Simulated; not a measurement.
The system is SrC2.

```
CELL_PARAMETERS angstrom
-2.05715 2.05715 3.38300
2.05715 -2.05715 3.38300
2.05715 2.05715 -3.38300
ATOMIC_POSITIONS crystal
Sr 0.00000 0.00000 0.00000
C 0.58800 0.58800 0.00000
C 0.41200 0.41200 0.00000
```

Base run:

| Item | Value |
| --- | --- |
| Program | unnamed code |
| Functional | r2SCAN |
| Potentials or basis | all-electron LAPW, scalar-relativistic |
| Cutoff | 685 eV (chosen from the basis error) |
| Basis error allowed | 0.002 eV/atom |
| k mesh | 9 × 9 × 9 |
| Occupations | fermi-dirac, width 0.05 eV |
| Spin | no spin polarisation |

Its results: band gap on the k mesh 2.31 eV, indirect (least direct gap 3.07 eV); pressure 5.9 GPa; largest force 5.927 eV/Å.

Problem. The run is repeated on the same cell with these changes: functional from r2SCAN to LDA. What comes out?

Solution. Band gap on the k mesh 1.82 eV, indirect (least direct gap 2.58 eV); pressure 2.5 GPa; largest force 5.996 eV/Å.

r2SCAN gives the wider gap, since meta-GGAs in the generalised Kohn-Sham scheme recover part of the derivative discontinuity.

Caveats: forces of over 1 eV/Å show positions far from the minimum, so gaps and moduli don't describe the material at rest.

A k mesh can miss the band edges.

Wall times with 3 atoms in the input: LDA band structure, 65 s; r2SCAN band structure, 69 s. They ran on 2 threads of Arm Neoverse V1. Launch command: `dft run input.yaml --threads 2 --pin off --max-ram 6144MiB --backend cpu --events-out ev --progress --plain --runs-dir out`. Each time covers all that its run computed. The hosts were shared with other jobs. The program was a development build.
